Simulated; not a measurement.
Crystal: AgI.

```
I Ag
1.0
     0.00000    3.23650    3.23650
     3.23650    0.00000    3.23650
     3.23650    3.23650    0.00000
I Ag
1 1
Direct
  0.75000 0.75000 0.75000
  0.00000 0.00000 0.00000
```

Measurements of this composition are mostly on another form, of space group No. 229.

Base run:

* Program: an electronic-structure code
* Functional: PBEsol
* Potentials or basis: all-electron PAW datasets made for the crystal
* Cutoff: 240 eV (chosen from the basis error)
* k mesh: 6 × 6 × 6
* Occupations: fermi-dirac, width 0.05 eV
* Spin: no spin polarisation

Its results: band gap on the k mesh 1.20 eV, direct; pressure -0.3 GPa.

The run is repeated on the same cell with these changes: functional from PBEsol to HSE06; cutoff from 240 eV (chosen from the basis error) to 290 eV (chosen from the basis error). What comes out?

Band gap on the k mesh 2.49 eV, direct; pressure 2.1 GPa.

HSE06 gives the wider gap, since exact exchange removes part of the self-interaction.

Caveats: spin-orbit coupling is left out, which moves the levels of the heavy elements.

The runs don't all hold the same shells in valence.

Wall time of the runs with 2 atoms in the input: PBEsol single point, 14 s on 2 threads of AMD EPYC (Zen 3); HSE06 single point, 14 min on one thread of Intel Xeon at 2.7 GHz. Each time covers all that its run computed. The hosts were shared with other jobs. The program was a development build.
